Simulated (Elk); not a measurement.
# CsBr under changes of volume

One of the cells (41.278 Å³/atom); the others are scaled copies at fixed shape and fractional positions:

```
Cs Br
1.0
     4.35427    0.00000    0.00000
     0.00000    4.35427    0.00000
     0.00000    0.00000    4.35427
Cs Br
1 1
Direct
  0.00000 0.00000 0.00000
  0.50000 0.50000 0.50000
```

The cell comes from a database or a generator and needn't be the stable form of this composition.

- Program: Elk 11.2.3 (patched build)
- Functional: PBEsol
- Potentials or basis: APW+lo converged
- rgkmax: 10
- k mesh: 6 × 6 × 6
- Occupations: fermi-dirac, width 0.05 eV
- Spin: no spin polarisation

```tsv
volume (Å³/atom)	energy over the lowest point (meV/atom)	gap on the mesh (eV)
38.040	0.00	4.46
38.850	0.53	4.38
39.659	2.59	4.31
41.278	10.54	4.16
42.087	16.10	4.10
42.896	?	?
```

Task: What does the run at 42.896 Å³/atom give?

Result: Energy over the lowest point 22.51 meV/atom; gap on the mesh 4.03 eV.

Worked out: A Birch-Murnaghan fit of order 3 (a polynomial in V^(-2/3)) to the other rows has its minimum at 38.18 Å³/atom with B0 = V·E''(V) = 16.0 GPa and B' = 5.5. It gives 22.53 meV/atom at 42.896 Å³/atom, against the run's 22.51. A straight line through the other rows of the gap, of slope -3.58 eV per unit of ln V, extrapolates to 4.03 eV, against the run's 4.03.

Energies are extrapolated to zero smearing.

Caveats: spin-orbit coupling is left out, which moves the levels of the heavy elements.

A mesh can miss the band edges.

Time and hardware: 6 timed runs behind this (PBEsol equation of state; inputs of 2 atoms) took 19 to 23 s of wall time each (median 19 s), on 4 threads of Intel Xeon 6975P-C (Granite Rapids). Launch command: `OMP_NUM_THREADS=4 elk`. The hosts were shared with other jobs.
